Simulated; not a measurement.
## ZnBiF5: 209Bi NMR of the central transition

Cell: a Materials Project structure (computed, not necessarily an observed phase), atoms as given.

```
Zn Bi F
1.0
     5.81337    0.00000    0.00000
    -1.74218    5.54848    0.00000
    -2.59205   -2.36534    7.60058
Zn Bi F
2 2 10
Direct
  0.25629 0.50356 0.74924
  0.74046 0.49038 0.24794
  0.99987 0.99741 0.99762
  0.49581 0.99638 0.49729
  0.38843 0.13367 0.24427
  0.60581 0.85501 0.74760
  0.57587 0.67591 0.35663
  0.83376 0.22053 0.14725
  0.77677 0.66834 0.06577
  0.09765 0.70624 0.43342
  0.23665 0.33899 0.94044
  0.89699 0.28942 0.56625
  0.17216 0.77882 0.85206
  0.42728 0.31873 0.64518
```

Atoms are numbered from 1 in the order listed; like atoms form one site, named after its first atom.

All values are calculated (DFT, PBE, plane waves and PAW, scalar-relativistic, 420 eV cutoff, Γ-centred 4×4×3 k-points, Fermi–Dirac smearing 0.02 eV), not measured.

209Bi has I = 9/2 and Q = -516.0 mb (Pyykkö 2018); at 28.2 T its Larmor frequency is ν₀ = 196.3 MHz (from the bare nuclear moment; shielding lowers the observed one by a per cent or two). Only the quadrupole interaction is simulated: positions count from each site's isotropic chemical shift, and shift anisotropy, dipolar and J coupling are left out.

(1) What does the 209Bi spectrum (static powder) show for each site?

Results:

(1) 

| site | first shell | C_Q (MHz) | η | P_Q (MHz) | δ_QIS (ppm) | breadth (kHz) |
| --- | --- | --- | --- | --- | --- | --- |
| Bi3 | 6 F at 2.24–2.37 Å | -197 | 0.73 | 214 | -1642 | 2374 |
| Bi4 | 6 F at 2.25–2.36 Å | -199 | 0.90 | 224 | -1812 | 2663 |

δ_QIS = −(ν_Q²/30ν₀²)[I(I+1) − 3/4](1 + η²/3) × 10⁶ ppm with ν_Q = 3|C_Q|/[2I(2I−1)]; it falls as 1/B₀² in ppm, and the breadth as 1/B₀ in kHz.

Spin–orbit coupling is left out, which by the program's warning shifts gradients at and beside heavy atoms such as Bi by some per cent, and by up to a factor of two. Newer work puts Q(²⁰⁹Bi) near −420 mb, which would lower these couplings by about a fifth.

Hardware: 1 thread of Arm Neoverse V1 (aarch64; 8 cores open to the job, memory cap 2.5 GiB, no GPU), a shared host with a load of 0.8 a core. Wall time 71 s, CPU time 71 s, peak memory 0.66 GiB.
